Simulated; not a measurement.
## NbW: the effect of functional

The system is NbW.

```
CELL_PARAMETERS angstrom
1.63871 -2.30355 0.00000
1.63871 2.30355 0.00000
0.00000 0.00000 4.65901
ATOMIC_POSITIONS crystal
W 0.50000 0.50000 0.50000
Nb 0.00000 0.00000 0.00000
```

The cell comes from a database or a generator and needn't be the stable form of this composition.

The cell isn't the ideal one: volume scaled by 1.04.

Alike in all runs:

```yaml
Program: an electronic-structure code
Task: single point
Potentials_or_basis: built-in PAW
k_mesh: 10 × 10 × 6
Occupations: fermi-dirac, width 0.05 eV
Spin: no spin polarisation
```

Task: One run gave: pressure -10.6 GPa. Which functional did it use?
A. r2SCAN
B. LDA
C. PBEsol

Result: A.

```tsv
functional	cutoff	pressure (GPa)
LDA	420 eV (not typed: the program's choice for these potentials)	-19.1
PBEsol	420 eV (not typed: the program's choice for these potentials)	-14.8
r2SCAN	500 eV (not typed: the program's choice for these potentials)	-10.6
```

Caveats: the PAW data sets come from PBE, with cores solved anew for the run's functional, which leaves a small shift of forces and pressure.

Runs at the PBE level aren't shown here.

Wall-clock times with 2 atoms in the input: LDA single point, 4 s; PBEsol single point, 4.8 s; r2SCAN single point, 8.4 s. They ran on one thread of Intel Xeon at 2.3 GHz. This isn't a like-for-like benchmark. The hosts were shared, so the times are rough. The program was a development build.
